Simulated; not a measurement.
## Equilibrium volume of In by functional

```yaml
crystal:
  lattice:
    - [-1.62615, 1.62615, 2.47395]
    - [1.62615, -1.62615, 2.47395]
    - [1.62615, 1.62615, -2.47395]
  atoms:
    - { symbol: In, position: [0.00000, 0.00000, 0.00000] }
```

The cell is COD entry 9017523, as deposited and not checked against the literature; nothing was relaxed.

Spin–orbit coupling is left out, though it moves levels of the heavy atoms by tenths of an eV or more.

All-electron LAPW, scalar-relativistic.

Numerical set-up: a Γ-centred 12×12×14 k mesh, Fermi–Dirac smearing of 0.05 eV, basis error target 1 meV/atom, no spin polarisation; this mesh doesn't keep the crystal's whole symmetry, which leaves small spurious terms.

With PBE, a Birch–Murnaghan fit over five volumes gives V0 = 27.53 Å³/atom, B0 = 35.3 GPa and B0′ = 5.13. At the listed cell (26.17 Å³/atom) the functionals give these pressures:

| functional | P (GPa) |
| --- | --- |
| PBE | 2.05 |
| LDA | -2.54 |
| PBEsol | -0.92 |
| r²SCAN | 0.25 |

Q: Taking the stiffness at this cell, B = B0 + B0′P = 45.8 GPa, to hold for all functionals, estimate each one's zero-pressure volume for this shape.

A: Murnaghan's form from the cell, V0 = V (1 − B0′P/B)^(−1/B0′), gives LDA 24.92, PBEsol 25.67, r²SCAN 26.31 Å³/atom, against 27.53 for PBE; in length, LDA -3.3 %, PBEsol -2.3 %, r²SCAN -1.5 % from PBE. Each functional's own stiffness differs, by 20 to 30 % at times, and the shifts of volume are uncertain by as much.

Q: A second PBEsol run at V/V(cell) = 1.04 gives -2.32 GPa. Use both PBEsol points to improve its estimate.

A: The mean modulus over that step is −ΔP/Δln V = 36 GPa. A Murnaghan curve with the same B0′ through both points has B0 = 44 GPa and V0 = 25.60 Å³/atom, which replaces the first estimate of 25.67.

Timing: 16 timed runs behind this took 18 s to 22 min of wall time each (median 27 s), on one thread of various Arm Neoverse and Intel Xeon processors (where recorded). Some hosts were shared with other jobs. The program was a development build.
